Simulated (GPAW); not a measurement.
Runs of GPAW 26.7.0 on HgS. It takes space group F-43m (No. 216, cubic). The conventional cell has a = 5.852 Å, b = 5.852 Å, c = 5.852 Å, α = 90.00°, β = 90.00°, γ = 90.00°. Hg (site symmetry -43m) has 4 S at 2.53 Å as nearest neighbours. S (site symmetry -43m) has 4 Hg at 2.53 Å as nearest neighbours. Measurements of this composition are mostly on another form, of space group No. 152.

```tsv
task	level	potentials or basis	spin	k mesh	cutoff (eV)	maxiter	band path	band points	spin axis theta (degrees)	spin axis phi (degrees)	mesh quality	gap on the mesh (eV)	pressure (GPa)	V0 of scaled cells (Å³/atom)	B0 (GPa)
band structure	PBE	GPAW PAW data sets (gpaw-data 1.2.1), pw	SOC, no magnetisation	6 × 6 × 6	600	150	GXWKGLUWLK,UX	80	54.7	45	not flagged	0.12	(c)	-	-
equation of state	revPBE+D3	the program's PAW data sets (release 1.2.1) made for this functional, pw	off	6 × 6 × 6	600	150	-	-	-	-	not flagged	-	-	25.51	58
equation of state	PBEsol+D4	PAW data sets generated in the run's folder for this functional, pw	off	6 × 6 × 6	600	150	-	-	-	-	not flagged	-	-	(d)	63
single point	HSE06	GPAW PAW data sets (gpaw-data 1.2.1), pw	off	4 × 4 × 4	450	60	-	-	-	-	coarse	(b)	-	-	-
band structure	MS2	GPAW PAW data sets (gpaw-data 1.2.1), pw	SOC, no magnetisation	6 × 6 × 6	600	150	GXWKGLUWLK,UX	60	0	0	not flagged	(a)	3.1	-	-
band structure	mBEEF	GPAW PAW data sets (gpaw-data 1.2.1), pw	SOC, no magnetisation	6 × 6 × 6	600	150	GXWKGLUWLK,UX	60	90	45	not flagged	0.06	3.3	-	-
```

Alike in all rows: cell as given; smearing fermi-dirac 0.05 eV.

Problem. Estimate the missing entries.

Solution. (a) 0.14; (b) 0.48; (c) 4.8; (d) 25.15.

Caveats: some runs use coarse meshes; spin-orbit coupling was added after a scalar SCF, so levels and gaps hold it while energy, forces, pressure and moments don't (some runs); this program's spin-orbit splittings come out too wide for heavy elements (some runs); the PAW data sets were made with another functional, which shifts forces and pressure a little (some runs); the mesh misses the band edges, which the band path finds closer together (some runs); exact exchange converges slowly with the k mesh, and this mesh is small (some runs); spin-orbit coupling is left out, which moves the levels of the heavy elements (some runs).

A k mesh can miss the band edges, and rows without SOC leave out spin-orbit coupling on Hg.

Wall times with 2 atoms in the input: PBE band structure, 28 s; revPBE+D3 equation of state, 37 s; PBEsol+D4 equation of state, 51 s; mBEEF band structure, 55 s; MS2 band structure, 57 s; HSE06 single point, 31 min. They ran on one thread of Intel Xeon 6975P-C (Granite Rapids) or Intel Xeon Platinum 8559C (Emerald Rapids). The times give a sense of scale, and aren't a controlled comparison. The hosts were shared with other jobs, which can slow a run.
